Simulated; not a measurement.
Input and command of a plane-wave DFT calculation:

```yaml
crystal:
  lattice:
    - [-1.69306715, 1.69306715, 4.03605746]
    - [1.69306715, -1.69306715, 4.03605746]
    - [1.69306715, 1.69306715, -4.03605746]
  atoms:
    - { symbol: Cr, position: [0.5, 0.5, 0.0] }
    - { symbol: Cr, position: [0.75, 0.25, 0.5] }
    - { symbol: Cr, position: [0.25, 0.75, 0.5] }
    - { symbol: Fe, position: [0.0, 0.0, 0.0], spin: 4.0 }
basis:
  ecutwfc: 420
kpoints:
  mp_grid: { grid: [8, 8, 8] }
hamiltonian:
  xc: pbe
scf:
  occupations: { method: gaussian, width: 0.1 }
output:
  forces: true
  stress: true
  eigenvalues: true
  populations: true
magnetization:
  spin_polarized: true
```

```bash
dft run input.yaml --threads 1 --pin off --max-ram 2560MiB --backend cpu --events-out ev --progress --plain --runs-dir out
```

Processor: Arm Neoverse V1, 1 thread, on a host shared with other jobs.

Task: Estimate time, memory and problem size.

Result: About 29 s on 1 thread of Arm Neoverse V1 (shared host), peak memory 0.51 GiB. It solves 38 bands at 59 k points (the mesh reduced by the symmetry that the task leaves, which can be less than the crystal's) with about 901 plane waves, in 15 SCF iterations.
